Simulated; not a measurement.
The system is WSeS, a slab with vacuum.

```xyz
6
Lattice="3.2478 0.0000 0.0000 -1.6239 2.8127 0.0000 0.0000 0.0000 22.7734" Properties=species:S:1:pos:R:3 pbc="T T T"
W     0.0000    1.8751   10.2781
W     0.0000    0.0000    3.4285
Se    0.0000    0.0000    8.5902
Se    0.0000    0.0000   11.9647
S     0.0000    1.8751    4.9669
S     0.0000    1.8751    1.8912
```

Base run:

| Item | Value |
| --- | --- |
| Program | unnamed code |
| Functional | LDA |
| Potentials or basis | built-in PAW |
| Cutoff | 420 eV |
| Density cutoff | 1680 eV |
| k mesh | 12 × 12 × 2 |
| Occupations | fixed |
| Spin | no spin polarisation |

Its results: band gap on the k mesh 0.79 eV, direct; largest force 0.398 eV/Å.

Q: The run is repeated on the same cell with these changes: functional from LDA to r2SCAN; cutoff from 420 eV to 500 eV; density cutoff from 1680 eV to 2000 eV; level from lda to r2scan. What comes out?

A: Band gap on the k mesh 0.88 eV, direct; largest force 0.028 eV/Å.

Caveats: spin-orbit coupling is left out, which moves the levels of the heavy elements; the PAW data sets come from PBE, with cores solved anew for the run's functional, which leaves a small shift of forces and pressure.

Not every run made on this cell is shown here.

Wall-clock times with 6 atoms in the input: LDA band structure, 13 s; r2SCAN band structure, 27 s. They ran on 2 threads of AMD EPYC 7R13 (Zen 3). Launch command: `dft run input.yaml --threads 2 --pin off --max-ram 29491MiB --backend cpu --events-out ev --progress --plain --runs-dir out`. Each time covers all that its run computed. The hosts were shared, and the program was a development build.
